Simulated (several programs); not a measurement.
# What each method gives for GeS (Cmcm)

GeS (Cmcm) from a database of computed structures, relaxed with r2SCAN+rVV10 in the unnamed code, was computed with several methods. The symmetry is Cmcm (No. 63, orthorhombic); a = 3.853 Å, b = 10.854 Å, c = 3.843 Å in the conventional setting, 20.09 Å³ an atom. Around Ge lie 5 S at 2.36–2.72 Å; around S lie 5 Ge at 2.36–2.72 Å. (Simulation; spin polarisation is off.)

Space group Cmcm (No. 63). a = 3.853 Å, b = 10.854 Å, c = 3.843 Å, α = 90.00°, β = 90.00°, γ = 90.00°
```tsv
atom	site	symmetry	x	y	z
Ge	4c	m2m	0.0000	0.1355	0.7500
S	4c	m2m	0.0000	0.3525	0.7500
```

Gaps and times are for a single point on this cell; volume and bulk modulus come from each method's own relaxation or energy curve at fixed shape, which is too stiff where a cell has free coordinates or axes. Times are rough, from shared hosts (Arm Neoverse V1; Arm Neoverse V2), and each method has its own mesh and cell size. A double dagger marks a value from a curve with shape and coordinates held. PM6 (MOPAC), PM7 (MOPAC), GFN1-xTB (tblite), GFN2-xTB (tblite) treat a cluster of cells at its zone centre, which samples few k points: where these miss a band edge, the gap comes out too large for that reason alone. Gaps from k meshes are read at a limited set of points (mesh, symmetry points, PBE's band edges), so each method's own least gap may be somewhat smaller. xTB and the PM methods were fitted mostly to molecules, and can miss a solid's gap by electronvolts. Minimal bases can be far off for gaps. Times of the plane-wave ladder aren't listed, since it ran on unlike processors and cards. Curves at held shape can't give the bulk modulus of a layered or molecular crystal, so none is listed. GLLB-SC's gap includes the derivative discontinuity. G0W0 is at finite bands, cutoff and mesh. d marks a direct gap, i an indirect one (no mark: not told apart), a dash a value that wasn't computed or didn't pass its checks.

```csv
method,kind,gap (eV),own volume (Å³/atom),bulk modulus (GPa),atoms computed,processor time
PBE-D3(BJ),semilocal,–,19.49,–,4,–
r2SCAN+rVV10,semilocal,–,20.09,–,4,–
PBE-D4,semilocal,–,20.16,–,4,–
light PBE (260 eV and a coarse mesh),light plane-wave,0.42 i,–,–,4,1.6 s
GFN1-xTB (tblite),tight binding,0.78,–,–,cluster,–
PBE/single zeta (GPAW),small basis,0.58 i,–,–,4,–
PBE/SZV (CP2K),small basis,0.78 d,20.15‡,–,4,–
GFN2-xTB (tblite),tight binding,1.89,–,–,cluster,–
PBE,semilocal,0.39 i,–,–,4,–
PBE/DZVP (CP2K),small basis,0.36 i,20.96‡,–,4,–
LDA,semilocal,0.32 i,–,–,4,–
PM6 (MOPAC),semi-empirical,6.04,–,–,cluster,–
PM7 (MOPAC),semi-empirical,5.73,–,–,cluster,–
r2SCAN,semilocal,0.54 i,–,–,4,–
GLLB-SC (GPAW),model potential,0.86,–,–,4,–
PBE+SOC,semilocal,0.39 i,–,–,4,–
HSE06,hybrid,0.83 i,–,–,4,–
G0W0@PBE (120 eV screening cutoff),many-body,0.60,–,–,4,–
PBE0,hybrid,1.37 i,–,–,4,–
DDH-PBE0,hybrid,0.56 i,–,–,4,–
```

Against HSE06 (0.83 eV) and with closed or daggered gaps left aside, the nearest gap at the points sampled is that of GLLB-SC (GPAW) (+0.03 eV) and the farthest that of PM6 (MOPAC) (+5.21 eV). HSE06 is only a yardstick of convenience, and nearness to it can be luck.

Only the rows marked +SOC include spin-orbit coupling.
